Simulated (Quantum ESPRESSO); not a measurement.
A calculation with Quantum ESPRESSO 7.5 of K2S (native input, structure typed inline):

pw.in

```
&CONTROL
  calculation = 'scf'
  prefix = 'pwscf'
  outdir = './tmp'
  pseudo_dir = './pseudo'
  tprnfor = .true.
  tstress = .true.
  disk_io = 'nowf'
/
&SYSTEM
  ibrav = 0
  nat = 3
  ntyp = 2
  ecutwfc = 60
  ecutrho = 480
  nbnd = 19
  occupations = 'smearing'
  smearing = 'fd'
  degauss = 0.00367493
/
&ELECTRONS
  conv_thr = 6d-10
  electron_maxstep = 120
  mixing_beta = 0.5
/
ATOMIC_SPECIES
K     39.0983 K.pbe-spn-kjpaw_psl.1.0.0.UPF
S     32.0600 s_pbe_v1.4.uspp.F.UPF
CELL_PARAMETERS angstrom
   0.0000000000    3.7069394613    3.7069394613
   3.7069394613    0.0000000000    3.7069394613
   3.7069394613    3.7069394613    0.0000000000
ATOMIC_POSITIONS crystal
K      0.2500000000    0.2500000000    0.2500000000
K      0.7500000000    0.7500000000    0.7500000000
S      0.0000000000    0.0000000000    0.0000000000
K_POINTS automatic
6 6 6 0 0 0
```

Potentials or basis: SSSP 1.3 efficiency PBE.

Launch:

```bash
$ OMP_NUM_THREADS=1 pw.x -in pw.in > pw.out
```

The cell is a database's computed one.

Question: Write the same calculation in another form: ASE script, structure typed inline.

Answer: As run:

File run.py:

```python
import numpy as np
from ase.calculators.espresso import Espresso, EspressoProfile
from ase import Atoms

atoms = Atoms(['K', 'K', 'S'],
              cell=[[0.0, 3.7069394613, 3.7069394613], [3.7069394613, 0.0, 3.7069394613], [3.7069394613, 3.7069394613, 0.0]],
              scaled_positions=[[0.25, 0.25, 0.25], [0.75, 0.75, 0.75], [0.0, 0.0, 0.0]],
              pbc=True)

input_data = {
    'control': {'calculation': 'scf', 'prefix': 'pwscf', 'outdir': './tmp', 'tprnfor': True, 'tstress': True, 'disk_io': 'nowf'},
    'system': {'ecutwfc': 60.0, 'ecutrho': 480.0, 'nbnd': 19, 'occupations': 'smearing', 'smearing': 'fd', 'degauss': 0.00367493},
    'electrons': {'conv_thr': 6e-10, 'electron_maxstep': 120, 'mixing_beta': 0.5},
}
pseudopotentials = {'S': 's_pbe_v1.4.uspp.F.UPF', 'K': 'K.pbe-spn-kjpaw_psl.1.0.0.UPF'}
profile = EspressoProfile(command='pw.x', pseudo_dir='pseudo')
dft = Espresso(profile=profile, input_data=input_data, pseudopotentials=pseudopotentials, kpts=(6, 6, 6), koffset=(0, 0, 0))
atoms.calc = dft

print(f'energy {atoms.get_potential_energy():.8f} eV')
print('forces (eV/A)')
print(np.round(atoms.get_forces(), 6))
print('stress (eV/A^3, Voigt)')
print(np.round(atoms.get_stress(), 8))
print(f'Fermi level {dft.get_fermi_level():.4f} eV')
```

Potentials or basis: SSSP 1.3 efficiency PBE.

Run with:

```sh
$ OMP_NUM_THREADS=1 python run.py
```

Both were run:

|  | native input, structure typed inline | ASE script, structure typed inline |
| --- | --- | --- |
| Pressure | 0.4 GPa | 0.4 GPa |
| Band gap on the k mesh | 2.37 eV, indirect (least direct gap 2.57 eV) | 2.37 eV, indirect (least direct gap 2.57 eV) |

Keys that steer only the numerical path or the files written may differ.

Run times: of two timed runs behind this (PBE single point; inputs of 3 atoms), the shorter took 76 s of wall time and the longer 79 s, on one thread of AMD EPYC 7R43 (Zen 3). The hosts were shared, so the times are rough.
